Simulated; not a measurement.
**NiMoP (Monipite): further runs on the relaxed cell**

One table from this session's results is given with a row withheld; the runs are named, their logs left out.

Program: an electronic-structure code. Level of theory: DFT PBE, scalar-relativistic, plane waves, PAW. These are calculated values, not measurements.

### The system as given

Symmetry: P-62m, No. 189, hexagonal system. Conventional cell: a = 5.853 Å, b = 5.853 Å, c = 3.752 Å, α = 90.00°, β = 90.00°, γ = 120.00°. Ni (site symmetry m2m) has 4 P at 2.23 to 2.38 Å and 2 Ni at 2.55 Å as nearest neighbours. Mo (site symmetry m2m) is surrounded by 5 P at 2.42 to 2.57 Å and 6 Ni at 2.71 to 2.83 Å. P (site symmetry -6) has 3 Ni at 2.23 Å and 6 Mo at 2.57 Å as nearest neighbours. Around P (site symmetry -62m) lie 6 Ni at 2.38 Å and 3 Mo at 2.42 Å.

As a file:

```cif
data_structure
_symmetry_space_group_name_H-M 'P 1'
_symmetry_Int_Tables_number 1
_cell_length_a 5.8534
_cell_length_b 5.8534
_cell_length_c 3.7518
_cell_angle_alpha 90.000
_cell_angle_beta 90.000
_cell_angle_gamma 120.000
_cell_volume 111.33
loop_
_atom_site_label
_atom_site_type_symbol
_atom_site_fract_x
_atom_site_fract_y
_atom_site_fract_z
_atom_site_occupancy
Ni1 Ni 0.25131 0.00000 0.00000 1
Ni2 Ni 0.74869 0.74869 0.00000 1
Ni3 Ni 0.00000 0.25131 0.00000 1
Mo1 Mo 0.58625 0.00000 0.50000 1
Mo2 Mo 0.41375 0.41375 0.50000 1
Mo3 Mo 0.00000 0.58625 0.50000 1
P1 P 0.33333 0.66667 0.00000 1
P2 P 0.66667 0.33333 0.00000 1
P3 P 0.00000 0.00000 0.50000 1
```

It is the result of an earlier relaxation at this level (volume 12.37 Å³/atom; gap on the mesh: none (metal)).

Set-up of the first run:

Input file input.yaml:

```yaml
crystal:
  lattice:
    - [5.8534488886, 0.0, 0.0]
    - [-2.9267244443, 5.0692354373, 0.0]
    - [0.0, 0.0, 3.7517907604]
  atoms:
    - { symbol: Ni, position: [0.2513080614, 0.0, 0.0] }
    - { symbol: Ni, position: [0.7486919386, 0.7486919386, 0.0] }
    - { symbol: Ni, position: [0.0, 0.2513080614, 0.0] }
    - { symbol: Mo, position: [0.5862510163, 0.0, 0.5] }
    - { symbol: Mo, position: [0.4137489837, 0.4137489837, 0.5] }
    - { symbol: Mo, position: [0.0, 0.5862510163, 0.5] }
    - { symbol: P, position: [0.3333333333, 0.6666666667, 0.0] }
    - { symbol: P, position: [0.6666666667, 0.3333333333, 0.0] }
    - { symbol: P, position: [0.0, 0.0, 0.5] }
basis:
  ecutwfc: 420
kpoints:
  mp_grid: { grid: [9, 9, 10] }
hamiltonian:
  xc: pbesol
scf:
  occupations: { method: gaussian, width: 0.1 }
output:
  forces: true
  stress: true
  eigenvalues: true
relax:
  adjacent_minimum: "off"
  f_tol: 0.005
  max_steps: 50
  cell: { stress_tol: 0.05 }
```

On the command line:

```sh
$ dft run input.yaml --threads 2 --pin off --max-ram 5120MiB --backend cpu --events-out ev --progress --plain --runs-dir out
```

Among the steps run: The cell under PBEsol; The cell under PBE+D3(BJ); Relaxing with LDA.

One of the session's tables, all rows but one given; the rest of the session is left out.

It belongs to the step «Relaxed cells side by side». 

| functional | a (Å) | b (Å) | c (Å) | volume (Å³/atom) |
| --- | --- | --- | --- | --- |
| PBE | 5.853 | 5.853 | 3.752 | 12.37 |
| PBEsol | ? | ? | ? | ? |
| PBE+D3(BJ) | 5.794 | 5.794 | 3.702 | 11.96 |
| LDA | 5.755 | 5.755 | 3.686 | 11.75 |

Q: Estimate the row for PBEsol from the others.

**Answer.** a (Å): 5.794; b (Å): 5.794; c (Å): 3.709; volume (Å³/atom): 11.98.

Spin polarisation is off in the runs that give these values; a magnetic solution could lie lower.

Wall-clock times with 9 atoms in the input, where recorded: PBEsol cell relaxation, 2.7 min; PBE+D3(BJ) cell relaxation, 2.7 min; LDA cell relaxation, 2.8 min; PBE cell relaxation, 3.4 min. They ran on 2 threads of Arm Neoverse V2. The times give a sense of scale, and aren't a controlled comparison. The hosts were shared, so the times are rough. The program was a development build.
